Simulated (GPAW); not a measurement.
# BAs (F-43m) in GPAW: settings compared

Aim: see how the results for BAs move with the level of theory and the settings. Levels: SCAN+D4, PBE+D4, MS2. Tasks: equation of state, band structure.

Program: GPAW 26.7.0. These are calculated values, not measurements. Logs are shortened: lines on timing, memory, paths and dates and some standing lists are left out, and cuts for length are marked. The log counts tension as positive stress, the text compression.

**Measured values to compare with.**

From “Basic Physical Properties of Cubic Boron Arsenide”, 2019, arxiv:1911.11281, for a bulk crystal of BAs: bulk modulus 148 GPa.

The runs below are set against these values where they give the same quantity.

## 1. The structure

It takes space group F-43m (No. 216, cubic). Conventional cell: a = 4.777 Å, b = 4.777 Å, c = 4.777 Å, α = 90.00°, β = 90.00°, γ = 90.00°. As (site symmetry -43m) is surrounded by 4 B at 2.07 Å. Around B (site symmetry -43m) lie 4 As at 2.07 Å.

## 2. Equation of state, SCAN+D4

File run.py:

```python
from ase.calculators.mixing import SumCalculator
from ase.eos import EquationOfState
from ase.io import Trajectory, read
from ase.units import GPa
from dftd4.ase import DFTD4
from gpaw import GPAW, PW

atoms = read('POSCAR')

traj = Trajectory('eos.traj', 'w')
volumes, energies = [], []
for x in [0.94, 0.96, 0.98, 1.0, 1.02, 1.04, 1.06]:
    a = atoms.copy()
    a.set_cell(atoms.cell * x**(1 / 3), scale_atoms=True)
    calc = GPAW(mode=PW(800),
                xc='MGGA_X_SCAN+MGGA_C_SCAN',
                kpts={'size': (8, 8, 8), 'gamma': True},
                occupations={'name': 'fermi-dirac', 'width': 0.05},
                nbands=11,
                convergence={'density': 1e-05, 'energy': 1e-05},
                maxiter=150,
                txt=f'eos-{x:.2f}.txt')
    a.calc = SumCalculator([calc, DFTD4(method='scan')])
    energies.append(a.get_potential_energy())
    volumes.append(a.get_volume())
    p = -a.get_stress()[:3].mean() / GPa
    calc.write(f'eos-{x:.2f}.gpw')
    traj.write(a)
    print(f'{x:.2f} {volumes[-1]:10.4f} A^3 {energies[-1]:14.6f} eV {p:9.3f} GPa', flush=True)

v0, e0, B = EquationOfState(volumes, energies, eos='birchmurnaghan').fit()
print(f'V0 = {v0:.4f} A^3, E0 = {e0:.6f} eV, B0 = {B / GPa:.2f} GPa')
```

File POSCAR:

```
BAs
1.0
    0.0000000000      2.3885000000      2.3885000000
    2.3885000000      0.0000000000      2.3885000000
    2.3885000000      2.3885000000      0.0000000000
As B
1 1
Direct
    0.7500000000      0.7500000000      0.7500000000
    0.0000000000      0.0000000000      0.0000000000
```

Potentials or basis: GPAW PAW data sets (gpaw-data 1.2.1), pw.

Started as:

```console
> OMP_NUM_THREADS=1 python run.py
```

The program printed:

```text
__  _  _
 | _ |_)|_||  |
 |__||  | ||/\| - 26.7.0

Input parameters:
  mode=PW(ecut=800.0),
  convergence={'density': 1e-05, 'energy': 1e-05},
  kpts=MonkhorstPack(size=(8, 8, 8), gamma=True),
  maxiter=150,
  nbands=11,
  occupations=Occupations(name='fermi-dirac', width=0.05),
  xc=XC(name='MGGA_X_SCAN+MGGA_C_SCAN')

Diagonalizing LCAO Hamiltonian
Converting LCAO to pw mode

                  As

       B

Atoms  # Å, Bohr magnetons
|   | symbol |        x |        y |        z |    initial magnetic moments |
|---|--------|----------|----------|----------|-----------------------------|
| 0 |     As | 3.509612 | 3.509612 | 3.509612 | ( 0.0000,  0.0000,  0.0000) |
| 1 |      B | 0.000000 | 0.000000 | 0.000000 | ( 0.0000,  0.0000,  0.0000) |

Unit cell  # Å
| periodic |        x |        y |        z |  lengths |    angles |
|----------|----------|----------|----------|----------|-----------|
|      yes | 0.000000 | 2.339741 | 2.339741 | 3.308894 | 60.000000 |
|      yes | 2.339741 | 0.000000 | 2.339741 | 3.308894 | 60.000000 |
|      yes | 2.339741 | 2.339741 | 0.000000 | 3.308894 | 60.000000 |

Number of symmetries: 24
Symmetry operations  # r_c * U_cc + t_c -> r_c
|    | kind |            matrix            |
|----|------|------------------------------|
|  0 |  E   |  1, 0, 0,  0, 1, 0,  0, 0, 1 |
|  1 |  σ   |  1, 0, 0,  0, 0, 1,  0, 1, 0 |
|  2 |  σ   |  1, 0,-1,  0, 1,-1,  0, 0,-1 |
|  3 |  C3  |  1, 0,-1,  0, 0,-1,  0, 1,-1 |
|  4 |  C3  |  1,-1, 0,  0,-1, 1,  0,-1, 0 |
|  5 |  σ   |  1,-1, 0,  0,-1, 0,  0,-1, 1 |
|  6 |  σ   |  0, 1, 0,  1, 0, 0,  0, 0, 1 |
|  7 |  C3  |  0, 1, 0,  0, 0, 1,  1, 0, 0 |
|  8 |  C2  |  0, 1,-1,  1, 0,-1,  0, 0,-1 |
|  9 |  S4  |  0, 1,-1,  0, 0,-1,  1, 0,-1 |
| 10 |  C3  |  0, 0, 1,  1, 0, 0,  0, 1, 0 |
| 11 |  σ   |  0, 0, 1,  0, 1, 0,  1, 0, 0 |
| 12 |  S4  |  0, 0,-1,  1, 0,-1,  0, 1,-1 |
| 13 |  C3  |  0, 0,-1,  0, 1,-1,  1, 0,-1 |
| 14 |  S4  |  0,-1, 1,  1,-1, 0,  0,-1, 0 |
| 15 |  C2  |  0,-1, 1,  0,-1, 0,  1,-1, 0 |
| 16 |  C3  |  0,-1, 0,  1,-1, 0,  0,-1, 1 |
| 17 |  S4  |  0,-1, 0,  0,-1, 1,  1,-1, 0 |
| 18 |  S4  | -1, 1, 0, -1, 0, 1, -1, 0, 0 |
| 19 |  C3  | -1, 1, 0, -1, 0, 0, -1, 0, 1 |
| 20 |  C3  | -1, 0, 1, -1, 1, 0, -1, 0, 0 |
| 21 |  S4  | -1, 0, 1, -1, 0, 0, -1, 1, 0 |
| 22 |  σ   | -1, 0, 0, -1, 1, 0, -1, 0, 1 |
| 23 |  C2  | -1, 0, 0, -1, 0, 1, -1, 1, 0 |

BZ-sampling:
  Number of BZ points: 512
  Number of IBZ points: 29

  Monkhorst-Pack size: [8, 8, 8]
  Monkhorst-Pack shift: [0.0625, 0.0625, 0.0625]

K-points  # in reciprocal-cell coordinates
|     |                                coordinates |     weight |
|-----|--------------------------------------------|------------|
|   0 | (  0.00000000,   0.00000000,   0.00000000) | 0.00195312 |
|   1 | (  0.12500000,   0.12500000,   0.00000000) | 0.01171875 |
|   2 | (  0.12500000,   0.12500000,   0.12500000) | 0.01562500 |
|   3 | (  0.25000000,   0.12500000,   0.12500000) | 0.02343750 |
|   4 | (  0.25000000,   0.25000000,   0.00000000) | 0.01171875 |
|   5 | (  0.25000000,   0.25000000,   0.12500000) | 0.04687500 |
|   6 | (  0.25000000,   0.25000000,   0.25000000) | 0.01562500 |
|   7 | (  0.37500000,   0.25000000,  -0.37500000) | 0.04687500 |
|   8 | (  0.37500000,   0.25000000,   0.12500000) | 0.04687500 |
|   9 | (  0.37500000,   0.25000000,   0.25000000) | 0.04687500 |
| ... |                                            |            |
|  28 | (  0.50000000,   0.50000000,   0.50000000) | 0.00781250 |

Plane wave coefficients: 1363
Cutoff: 800.0 eV

Spin-components: 1 (collinear spins)
Bands:           11
Projectors:      10
Spin-degeneracy: 2
Datatype:        complex128

Parallelization:
  kpt:    1
  domain: 1
  band:   1

Density:
  Valence electrons: 8.0
  Components: 1
  Grid points: [24 24 24]
  Charge: 0.0  # |e|

Potential:
  Grid points: [24 24 24]

species:
  As:
    name:    Arsenic
    Z:       33.0
    valence: 5
    core:    28
    charge:  0.0  # [|e|]
    compensation charges:
      type: gauss
      rc: 0.33  # [Å]
      lmax: 2
    cutoffs:
      filter: 1.87  # [Å]
      core: 2.96  # [Å]
    projectors
    | kind |    occ | energy [eV] | rcut [Å] |
    |------|--------|-------------|----------|
    |   4s |  2.000 |     -14.487 |    1.058 |
    |   4p |  3.000 |      -5.196 |    1.058 |
    |    s |        |      12.725 |    1.058 |
    |    p |        |      22.016 |    1.058 |
    |    d |        |       0.000 |    1.058 |

    Using partial waves for As as LCAO basis

  B:
    name:    Boron
    Z:       5.0
    valence: 3
    core:    2
    charge:  0.0  # [|e|]
    compensation charges:
      type: gauss
      rc: 0.20  # [Å]
      lmax: 2
    cutoffs:
      filter: 1.14  # [Å]
      core: 1.38  # [Å]
    projectors
    | kind |    occ | energy [eV] | rcut [Å] |
    |------|--------|-------------|----------|
    |   2s |  2.000 |      -9.443 |    0.635 |
    |   2p |  1.000 |      -3.606 |    0.635 |
    |    s |        |      17.768 |    0.635 |
    |    p |        |      23.605 |    0.635 |
    |    d |        |       0.000 |    0.635 |

    Using partial waves for B as LCAO basis

Reference energy: -62172.463167  # eV

eigensolver:
  PPCG
  Converge bands: occupied
  niter=2

density mixing:
  MSR1-Mixer
  Pratt-step length: 0.05
  Maximum mixing coefficient: 0.75
  Old densities: 10
  SVD Regularization: 0.005
  Good broyden scale: 1.0
  Trust region scale: 1.0
  Backstep threshold: 4.0
  History deletion threshold: 6.0
  Fourier metric: weight=20.0, sigma=0.015

occupation numbers:
  Fermi-Dirac:
    width: 0.0500  # eV

poisson solver:
  ecut: 6400.0  # eV

xc functional:
  name: MGGA_X_SCAN+MGGA_C_SCAN with 2 nearest neighbor stencil

convergence criteria:
[... 6 lines left out ...]
|iter     | |      energy | eigst |  dens |
|---------|-|-------------|-------|-------|
|iter:   1| |  -27.917687 | -0.20 |       |
|iter:   2| |  -26.491595 | -1.54 | -0.74 |
|iter:   3| |  -26.322661 | -1.56 | -0.78 |
|iter:   4| |  -26.345630 | -2.36 | -1.32 |
|iter:   5| |  -26.351221 | -3.30 | -1.82 |
|iter:   6| |  -26.352422 | -4.30 | -2.34 |
|iter:   7| |  -26.352489 | -5.41 | -2.89 |
|iter:   8| |  -26.352491c| -6.76 | -3.67 |
|iter:   9| |  -26.352492c| -8.17c| -4.52 |
|iter:  10| |  -26.352492c| -9.38c| -5.13c|

Converged in 10 steps
Energy contributions relative to reference atoms: (reference = -62172.463167)

Energy contributions:
  Kinetic:          28.895460
  Coulomb:         -24.907897
  Zero:             -0.042850
  External:          0.000000
  Xc:              -30.297205
  Entropy:          -0.000000
  Spinorbit:         0.000000
  ----------------------------
  Free energy:     -26.352492
  Extrapolated:    -26.352492

dipole moment: (-3.079586, -3.079586, -3.079586)  # |e|*Ang

Fermi level: 9.286
Eigenvalues  # (at kpt = [0.000, 0.000, 0.000])
| band index |      eig [eV] | occ [0-2] |
|------------|---------------|-----------|
|          0 |        -7.972 |     2.000 |
|          1 |         8.617 |     2.000 |
|          2 |         8.617 |     2.000 |
|          3 |         8.617 |     2.000 |
|          4 |        12.278 |     0.000 |
|          5 |        12.278 |     0.000 |
|          6 |        12.278 |     0.000 |
|          7 |        14.653 |     0.000 |
|          8 |        19.230 |     0.000 |
|          9 |        22.553 |     0.000 |
|         10 |        22.556 |     0.000 |

Gap: 1.373 eV
Transition (v -> c):
  (s=0, k=0, n=3, [0.00, 0.00, 0.00]) -> (s=0, k=12, n=4, [0.38, 0.38, 0.00])
Direct/indirect transitions are different
Direct gap: 3.660 eV
Transition at: (s=0, k=0, n=3, [0.00, 0.00, 0.00])

Stress tensor  # eV/Ang^3
|         x |         y |         z |
|-----------|-----------|-----------|
| -0.064236 | -0.000000 |  0.000000 |
| -0.000000 | -0.064236 |  0.000000 |
|  0.000000 |  0.000000 | -0.064236 |

# Writing to eos-0.94.gpw (mode='')
```

Wall time 2.6 min (1 thread of Intel Xeon Platinum 8559C (Emerald Rapids), shared host); peak memory 0.52 GiB.

What came out:

| Property | Result |
| --- | --- |
| Equilibrium volume | 13.52 Å³/atom (rough: see the caveat) |
| Bulk modulus | 148 GPa (rough) |

Energy against volume, from the lowest point:
| volume (Å³/atom) | energy (meV/atom) |
| --- | --- |
| 12.809 | 18.80 |
| 13.081 | 6.72 |
| 13.354 | 0.65 |
| 13.626 | 0.00 |
| 13.899 | 4.37 |
| 14.171 | 12.96 |
| 14.444 | 25.60 |

Caveat: the PAW data sets were made with another functional, which shifts forces and pressure a little.

## 3. Equation of state, PBE+D4

run.py: that of step 2 with these lines changed.

```diff
@@ -7,3 +7,3 @@
 
-atoms = read('POSCAR')
+atoms = read('BAs.cif')
 
@@ -15,3 +15,3 @@
     calc = GPAW(mode=PW(800),
-                xc='MGGA_X_SCAN+MGGA_C_SCAN',
+                xc='PBE',
                 kpts={'size': (8, 8, 8), 'gamma': True},
@@ -22,3 +22,3 @@
                 txt=f'eos-{x:.2f}.txt')
-    a.calc = SumCalculator([calc, DFTD4(method='scan')])
+    a.calc = SumCalculator([calc, DFTD4(method='pbe')])
     energies.append(a.get_potential_energy())
```

File BAs.cif:

```cif
data_BAs
_cell_length_a 3.37784909
_cell_length_b 3.37784909
_cell_length_c 3.37784909
_cell_angle_alpha 60.00000000
_cell_angle_beta 60.00000000
_cell_angle_gamma 60.00000000
_space_group_name_H-M_alt 'P1'
_space_group_name_Hall 'P 1'
_space_group_IT_number 1
loop_
_space_group_symop_operation_xyz
'x,y,z'
loop_
_atom_site_label
_atom_site_type_symbol
_atom_site_symmetry_multiplicity
_atom_site_Wyckoff_symbol
_atom_site_fract_x
_atom_site_fract_y
_atom_site_fract_z
_atom_site_occupancy
As1 As 1 a 0.7500000000 0.7500000000 0.7500000000 1
B1 B 1 a 0.0000000000 0.0000000000 0.0000000000 1
```

Potentials or basis: GPAW PAW data sets (gpaw-data 1.2.1), pw.

Started as:

```console
> OMP_NUM_THREADS=1 python run.py
```

Run time: 50 s. Hardware: 1 thread of Intel Xeon Platinum 8559C (Emerald Rapids), shared host; peak memory 0.23 GiB.

It converged, with:

```
Equilibrium volume                      : 13.53 Å³/atom
Bulk modulus                            : 141 GPa
Pressure derivative of the bulk modulus : 4.3
```

Energy against volume, from the lowest point:
```
volume (Å³/atom)  energy (meV/atom)
          12.809              18.19
          13.081               6.57
          13.354               0.69
          13.626               0.00
          13.899               3.96
          14.171              12.11
          14.444              24.01
```

[end of part 1 of 2]
